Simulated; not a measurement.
# CdPS3: a S atom hops into a vacancy

One S atom is taken out of a 1×2×1 supercell of CdPS3. How high is the barrier for its neighbour S7, 3.88 Å away, to move into the hole? The program relaxes both ends, then the band.

All numbers below are computed with an electronic-structure code (DFT PBE, plane waves, PAW, scalar-relativistic, no spin polarisation).

## Step 1: Starting point

The cell holds 19 atoms (Cd4P4S11): a = 6.172 Å, b = 12.345 Å, c = 7.363 Å, α = 65.22°, β = 90.00°, γ = 60.00°.

The empty site lies at (-5.15, 5.47, 8.11) Å, and S7 starts at (-4.26, 7.20, 4.75) Å. All atoms were shaken by about 0.02 Å to break the symmetry.

The coordinates stand in the first input below.

## Step 2: Relaxing the ends and the band

crystal.atoms is the first end and neb.final_atoms the second, which differs in S7 alone.

The input, input.yaml:

```yaml
crystal:
  lattice:
    - [3.086218, 5.345484, 0.0]
    - [-6.172436, 10.690968, 0.0]
    - [-3.086218, 1.781825, 6.442847]
  atoms:
    - { symbol: Cd, position: [0.32509523, 0.17382404, 0.98953358] }
    - { symbol: Cd, position: [0.67803334, 0.32566486, 0.01277176] }
    - { symbol: P, position: [0.06107033, 0.44183047, 0.17016073] }
    - { symbol: P, position: [0.94783988, 0.05490719, 0.83293031] }
    - { symbol: S, position: [0.76735886, 0.06857042, 0.26203818] }
    - { symbol: S, position: [0.39770106, 0.4194661, 0.26006447] }
    - { symbol: S, position: [0.22935234, 0.43578852, 0.7374247] }
    - { symbol: S, position: [0.90487889, 0.24529656, 0.7441013] }
    - { symbol: S, position: [0.60514404, 0.08378782, 0.73746998] }
    - { symbol: Cd, position: [0.32129242, 0.67396509, 0.98137979] }
    - { symbol: Cd, position: [0.67142719, 0.82682605, 0.01454799] }
    - { symbol: P, position: [0.05749867, 0.94446739, 0.1687207] }
    - { symbol: P, position: [0.93620958, 0.56382241, 0.82331659] }
    - { symbol: S, position: [0.76441489, 0.56682176, 0.26107221] }
    - { symbol: S, position: [0.09735177, 0.75301909, 0.26127757] }
    - { symbol: S, position: [0.39773075, 0.91635348, 0.26293146] }
    - { symbol: S, position: [0.22566331, 0.93414187, 0.7380878] }
    - { symbol: S, position: [0.91281658, 0.74070965, 0.7428549] }
    - { symbol: S, position: [0.6084782, 0.58062849, 0.74462115] }
kpoints:
  mp_grid: { grid: [3, 2, 2] }
magnetization:
  spin_polarized: false
scf:
  occupations: { method: fermi_dirac, width: 0.1 }
hamiltonian:
  pseudopotentials: { kind: paw }
  xc: pbe
basis:
  ecutwfc: 420
neb:
  images: 5
  relax_end_points: true
  climbing: true
  f_tol: 0.05
  max_iterations: 40
  order_check: false
  final_atoms:
    - { symbol: Cd, position: [0.32509523, 0.17382404, 0.98953358] }
    - { symbol: Cd, position: [0.67803334, 0.32566486, 0.01277176] }
    - { symbol: P, position: [0.06107033, 0.44183047, 0.17016073] }
    - { symbol: P, position: [0.94783988, 0.05490719, 0.83293031] }
    - { symbol: S, position: [0.76735886, 0.06857042, 0.26203818] }
    - { symbol: S, position: [0.39770106, 0.4194661, 0.26006447] }
    - { symbol: S, position: [0.09724982, 0.25353255, 1.25939555] }
    - { symbol: S, position: [0.90487889, 0.24529656, 0.7441013] }
    - { symbol: S, position: [0.60514404, 0.08378782, 0.73746998] }
    - { symbol: Cd, position: [0.32129242, 0.67396509, 0.98137979] }
    - { symbol: Cd, position: [0.67142719, 0.82682605, 0.01454799] }
    - { symbol: P, position: [0.05749867, 0.94446739, 0.1687207] }
    - { symbol: P, position: [0.93620958, 0.56382241, 0.82331659] }
    - { symbol: S, position: [0.76441489, 0.56682176, 0.26107221] }
    - { symbol: S, position: [0.09735177, 0.75301909, 0.26127757] }
    - { symbol: S, position: [0.39773075, 0.91635348, 0.26293146] }
    - { symbol: S, position: [0.22566331, 0.93414187, 0.7380878] }
    - { symbol: S, position: [0.91281658, 0.74070965, 0.7428549] }
    - { symbol: S, position: [0.6084782, 0.58062849, 0.74462115] }
```

Launch:

```sh
$ dft run input.yaml --threads 4 --pin off --max-ram 8192MiB --backend cpu --events-out ev --progress --plain --runs-dir out
```

Standard output (excerpt; [...] marks lines left out):

```text
Warning: neb: disabling space-group detection — the band's intermediate images generally break the endpoint symmetry, so no spatial operation reduces the k-mesh or symmetrises the density, except that a semilocal band can use its path's symmetry ahead of convergence; time reversal is [...]
Warning: RAYON_NUM_THREADS=4 ignored (pool sized by the plan → 4); use --threads N
[...]
Pseudopotentials: kind: paw
Pseudopotential: Cd, paw, valence charge 20, recommended cutoff 420 eV (normal), Cd.paw
Pseudopotential: P, paw, valence charge 5, recommended cutoff 420 eV (normal), P.paw
Pseudopotential: S, paw, valence charge 6, recommended cutoff 420 eV (normal), S.paw
Functional definition: PBE
[...]
parallel-image band execution: 2 concurrent image workers
NEB image 0
Crystal: 19 atoms, lattice volume = 425.159 Å³
Basis set: ecut = 420 eV, 8309 PW (Γ), exchange–correlation on 90×180×100 points (8 copies of the dense FFT grid, shifted against one another)
Bands: 102, of which v1, the nominal top of the filled ones, is band 83 counted from 1 (82 counted from 0)
Symmetry: 1 space group operations
k-points: 8 of 12 (time reversal used)
[...]
SCF iter   1: F=—  HF=-45969.679137 eV  |F-HF|=—  |Δ(HF+E_count)|=         —  Δρ=2.01e-3  dr2=2.82e-2  ethr=1.77e-3  ⟨swp⟩=8.8  Hψ=4030  notcnv=0
[...]
NSCF: frozen V_eff on 8 k-points
NEB image 6
[...]
NSCF: frozen V_eff on 8 k-points
NEB end point (image 0): max|allowed force component| = 1.999e0 eV/Å (the criterion of neb.relax_end_points is 1.000e-2)
NEB end point (image 6): max|allowed force component| = 3.871e0 eV/Å (the criterion of neb.relax_end_points is 1.000e-2)
NEB image 0, for its relaxation
[...]
NEB image 0, for its relaxation
[...]
NEB image 0, for its relaxation
[...]
NEB image 0, for its relaxation
[...]
NEB image 0, for its relaxation
[...]
NEB image 0, for its relaxation
SCF iter   1: F=—  HF=-45970.334354 eV  |F-HF|=—  |Δ(HF+E_count)|=         —  Δρ=2.52e-3  dr2=2.08e-2  ethr=8.97e-5  ⟨swp⟩=5.2  Hψ=2297  notcnv=0  defer=17
```

## Step 3: The log goes on

The log, continued (excerpt; [...] marks lines left out):

```text
[...]
SCF iter   2: F=—  HF=-45970.328796 eV  |F-HF|=—  |Δ(HF+E_count)|=   5.56e-3  Δρ=1.22e-3  dr2=3.40e-3  ethr=1.25e-5  ⟨swp⟩=2.0  Hψ=1351  notcnv=0  defer=17
[...]
NEB image 0, for its relaxation
[...]
NEB image 0, for its relaxation
[...]
NEB image 0, for its relaxation
[...]
NEB image 0
[...]
NSCF: frozen V_eff on 8 k-points
NEB end point (image 0): relaxed in 57 SCF iterations, 0.657930 eV lower, largest move of an atom 0.250 Å; not tested for a saddle point
NEB image 6, for its relaxation
[...]
NEB image 6, for its relaxation
[...]
NEB image 6, for its relaxation
[...]
NEB image 6, for its relaxation
[...]
NEB image 6, for its relaxation
[...]
NEB image 6, for its relaxation
[...]
NEB image 6, for its relaxation
[...]
NEB image 6, for its relaxation
[...]
SCF iter   6: F=-45970.318602 eV  HF=-45970.318602 eV  |F-HF|=1.06e-8  |Δ(HF+E_count)|=   1.72e-7  Δρ=2.01e-6  dr2=2.71e-8  ethr=6.02e-11  ⟨swp⟩=5.0  Hψ=2893  notcnv=0
[...]
NEB image 6
[...]
```

## Step 4: The output, continued

The log, continued (excerpt; [...] marks lines left out):

```text
SCF iter   1: F=—  HF=-45970.318611 eV  |F-HF|=—  |Δ(HF+E_count)|=         —  Δρ=2.07e-6  dr2=2.76e-8  ethr=1.66e-11  ⟨swp⟩=7.0  Hψ=3071  notcnv=0
[...]
NSCF: frozen V_eff on 8 k-points
NEB end point (image 6): relaxed in 52 SCF iterations, 0.776400 eV lower, largest move of an atom 0.274 Å; not tested for a saddle point
NEB image 1
[...]
NEB image 2
[...]
NEB image 3
[...]
NEB image 4
[...]
NEB image 5
[...]
SCF iter   8: F=-45968.332153 eV  HF=-45968.332153 eV  |F-HF|=4.20e-8  |Δ(HF+E_count)|=   3.30e-7  Δρ=2.53e-6  dr2=5.92e-8  ethr=6.02e-11  ⟨swp⟩=5.0  Hψ=2982  notcnv=0
[...]
NEB iter   1: max|band force component| = 1.068e1 eV/Å  barrier→ = 7.1729 eV  barrier← = 7.1614 eV  Δτ_max = 0.2000 Å  (67 SCF iters)
[...]
NEB iter   5: max|band force component| = 7.915e-1 eV/Å  barrier→ = 3.2135 eV  barrier← = 3.2021 eV  Δτ_max = 0.1938 Å  (41 SCF iters)
[...]
    - { symbol: S, position: [0.6208156816314259, 0.07832831545414196, 0.6830286755031404] }
    - { symbol: Cd, position: [0.3210373118320581, 0.674965638352431, 1.0100668826995756] }
    - { symbol: Cd, position: [0.6801463994103445, 0.832470432745207, -0.027995188524966956] }
    - { symbol: P, position: [0.057013145157361875, 0.9606582769173706, 0.13553097393506092] }
    - { symbol: P, position: [0.9497529298492313, 0.5222536896562306, 0.9163732460165885] }
    - { symbol: S, position: [0.7433060447750383, 0.6115175757834916, 0.30071902510307047] }
    - { symbol: S, position: [0.07509900259998617, 0.7744864454190122, 0.24687918424252187] }
    - { symbol: S, position: [0.3933654063725493, 0.9391129078738851, 0.2214284417434186] }
    - { symbol: S, position: [0.24481007547881128, 0.9248375297106631, 0.7102631933435894] }
    - { symbol: S, position: [0.9333657985986842, 0.7100733974892129, 0.7434308782615804] }
    - { symbol: S, position: [0.5993246048564775, 0.5601890003988299, 0.7980595879234931] }
```

Run time: 13 min. Hardware: 4 threads of Intel Xeon Platinum 8488C (Sapphire Rapids), shared host; peak memory 2.2 GiB.

## Step 5: What the band shows

Images 0 and 6 are the ends. Energies count from image 0; the path length is the program's own measure over all atoms.

| image | path (Å) | energy (eV) | P3–S7 (Å) | S7–P13 (Å) | S7 x y z (Å) | band force (eV/Å) |
| --- | --- | --- | --- | --- | --- | --- |
| 0 | 0.000 | 0.0000 | 3.44 | 2.06 | -4.26 7.09 4.72 | - |
| 1 | 1.137 | 0.2035 | 3.48 | 2.06 | -4.21 7.16 5.08 | 0.035 |
| 2 | 2.274 | 0.9931 | 3.17 | 2.03 | -4.22 6.91 5.84 | 0.024 |
| 3 | 3.411 | 1.7215 | 2.80 | 2.07 | -4.39 6.33 6.68 | 0.027 |
| 4* | 4.548 | 2.6957 | 2.62 | 2.56 | -4.55 5.68 7.39 | 0.033 |
| 5 | 5.808 | 0.4415 | 2.09 | 3.12 | -4.90 5.65 8.10 | 0.034 |
| 6 | 7.068 | 0.0114 | 2.06 | 3.42 | -5.09 5.55 8.17 | - |

The star marks the climbing image.

image, energy (eV) and a bar:
```
        0      0.000 
        1      0.204 ##
        2      0.993 ###########
        3      1.722 ###################
        4      2.696 ##############################
        5      0.442 #####
        6      0.011
```

How the highest energy settled:

| iteration | highest image above image 0 (eV) | largest band force (eV/Å) |
| --- | --- | --- |
| 1 | 7.1729 | 10.681 |
| 3 | 3.9722 | 1.500 |
| 5 | 3.2135 | 0.792 |
| 7 | 2.4430 | 1.030 |
| 9 | 2.3222 | 1.835 |
| 11 | 2.9420 | 0.656 |
| 13 | 2.7505 | 0.225 |
| 15 | 2.7175 | 0.164 |
| 17 | 2.6994 | 0.090 |
| 19 | 2.6957 | 0.035 |

Positions of all images (Å):

```xyz
19
Lattice="3.086 5.345 0.000 -6.172 10.691 0.000 -3.086 1.782 6.443" Properties=species:S:1:pos:R:3 pbc="T T T" image=0 dE=0.0000
Cd   -3.001    5.309    6.179
Cd   -0.097    7.076   -0.078
P    -2.945    5.172    1.220
P     0.022    7.138    5.287
S     1.035    5.401    1.618
S    -2.125    7.055    1.666
S    -4.257    7.089    4.723
S    -1.024    8.767    4.641
S    -0.819    5.361    4.732
Cd   -6.190   10.698    6.480
Cd   -3.018   12.464    0.232
P    -6.247   10.776    1.098
P    -3.105   12.462    5.441
S    -1.883   10.648    1.734
S    -5.220    9.162    1.779
S    -5.377   12.546    1.658
S    -7.275   12.558    4.787
S    -4.093   14.120    4.802
S    -4.057   10.768    4.790
19
Lattice="3.086 5.345 0.000 -6.172 10.691 0.000 -3.086 1.782 6.443" Properties=species:S:1:pos:R:3 pbc="T T T" image=1 dE=0.2035
Cd   -2.956    5.118    5.809
Cd   -0.206    7.133    0.451
P    -3.130    5.220    1.482
P     0.068    7.105    5.150
S     1.121    5.347    1.610
S    -2.379    7.140    1.883
S    -4.214    7.160    5.083
S    -1.070    8.632    4.469
S    -0.693    5.287    4.582
Cd   -6.227   10.717    6.460
Cd   -2.986   12.495    0.133
P    -6.214   10.811    0.971
P    -3.089   12.404    5.690
S    -2.097   10.730    1.814
S    -5.219    9.211    1.717
S    -5.377   12.623    1.459
S    -7.215   12.524    4.683
S    -4.019   13.996    4.838
S    -3.920   10.630    5.063
19
Lattice="3.086 5.345 0.000 -6.172 10.691 0.000 -3.086 1.782 6.443" Properties=species:S:1:pos:R:3 pbc="T T T" image=2 dE=0.9931
Cd   -2.820    4.953    5.529
Cd   -0.244    7.236    0.708
P    -3.361    5.272    1.648
P     0.110    7.102    5.070
S     1.187    5.401    1.595
S    -2.529    7.175    1.992
S    -4.219    6.907    5.838
S    -1.071    8.568    4.346
S    -0.583    5.272    4.429
Cd   -6.264   10.747    6.537
Cd   -2.927   12.502   -0.051
P    -6.183   10.855    0.899
P    -3.159   12.310    5.878
S    -2.318   10.901    1.879
S    -5.284    9.203    1.651
S    -5.319   12.658    1.328
S    -7.166   12.495    4.610
S    -3.856   13.892    4.827
S    -3.967   10.546    5.197
19
Lattice="3.086 5.345 0.000 -6.172 10.691 0.000 -3.086 1.782 6.443" Properties=species:S:1:pos:R:3 pbc="T T T" image=3 dE=1.7215
Cd   -2.770    5.079    5.418
Cd   -0.220    7.200    0.628
P    -3.507    5.357    1.760
P     0.139    7.139    5.054
S     1.204    5.394    1.537
S    -2.522    7.222    1.975
S    -4.389    6.328    6.683
S    -1.038    8.603    4.336
S    -0.551    5.306    4.375
Cd   -6.294   10.766    6.561
Cd   -2.921   12.508   -0.158
P    -6.155   10.869    0.878
P    -3.176   12.221    6.007
S    -2.446   11.055    1.890
S    -5.312    9.181    1.617
S    -5.302   12.653    1.302
S    -7.139   12.486    4.573
S    -3.663   13.801    4.839
S    -4.059   10.539    5.194
19
Lattice="3.086 5.345 0.000 -6.172 10.691 0.000 -3.086 1.782 6.443" Properties=species:S:1:pos:R:3 pbc="T T T" image=4 dE=2.6957
Cd   -2.825    5.202    5.689
Cd   -0.081    7.356    0.706
P    -3.483    5.434    1.604
P     0.129    7.164    5.047
S     1.129    5.271    1.374
S    -2.435    7.218    1.935
S    -4.551    5.681    7.386
S    -0.942    8.708    4.320
S    -0.675    5.373    4.401
Cd   -6.293   10.732    6.508
Cd   -2.953   12.486   -0.180
P    -6.172   10.817    0.873
P    -3.121   12.293    5.904
S    -2.409   11.047    1.937
S    -5.311    9.121    1.591
S    -5.266   12.537    1.427
S    -7.145   12.462    4.576
S    -3.797   13.905    4.790
S    -4.071   10.615    5.142
19
Lattice="3.086 5.345 0.000 -6.172 10.691 0.000 -3.086 1.782 6.443" Properties=species:S:1:pos:R:3 pbc="T T T" image=5 dE=0.4415
Cd   -2.998    5.278    5.958
Cd   -0.092    7.342    0.583
P    -3.177    5.406    1.271
P     0.052    7.164    5.108
S     1.078    5.246    1.407
S    -2.354    7.166    1.916
S    -4.904    5.648    8.098
S    -1.044    8.774    4.520
S    -0.822    5.413    4.510
Cd   -6.257   10.704    6.424
Cd   -2.994   12.441   -0.092
P    -6.189   10.757    0.916
P    -2.891   12.377    5.519
S    -2.044   10.739    1.866
S    -5.270    9.090    1.619
S    -5.270   12.475    1.494
S    -7.236   12.481    4.606
S    -3.980   13.991    4.789
S    -4.028   10.641    5.078
19
Lattice="3.086 5.345 0.000 -6.172 10.691 0.000 -3.086 1.782 6.443" Properties=species:S:1:pos:R:3 pbc="T T T" image=6 dE=0.0114
Cd   -3.022    5.269    6.525
Cd    0.011    7.246    0.223
P    -3.079    5.378    1.032
P    -0.097    7.156    5.326
S     1.136    5.321    1.748
S    -2.173    7.105    1.659
S    -5.086    5.547    8.174
S    -1.143    8.841    4.817
S    -1.092    5.466    4.751
Cd   -6.193   10.702    6.255
Cd   -3.030   12.405   -0.026
P    -6.174   10.670    1.135
P    -2.868   12.446    5.250
S    -1.911   10.644    1.699
S    -5.165    8.984    1.644
S    -5.158   12.334    1.730
S    -7.433   12.533    4.673
S    -4.087   14.067    4.727
S    -4.003   10.733    4.808
```

## Step 6: Results

| quantity | value |
| --- | --- |
| relaxation of the ends | 0.658 eV lower, moves up to 0.25 Å; 0.776 eV lower, moves up to 0.27 Å |
| barrier forwards | 2.70 eV |
| barrier backwards | 2.68 eV |
| second end relative to first | +0.011 eV |
| highest image | 4 of 0 to 6, climbing |
| band iterations | 19 |

What this shows: The barrier from the first end is 2.70 eV, 104 times kT at 300 K; with a typical attempt rate of 10^13 per second that is roughly 10^-32 events a second. The ends differ by 11 meV, though the hop joins like sites: the cell's shape or uneven relaxation parts them, and the barriers carry that doubt. The input switches the test of curvatures off, so the top was not shown to be a first-order saddle. This hop goes past the nearest neighbours of the empty site; the shorter hop wasn't run and can have a lower barrier. In 19 atoms the vacancy feels its images, and neither cell size nor mesh was tested. The k-mesh is coarse.
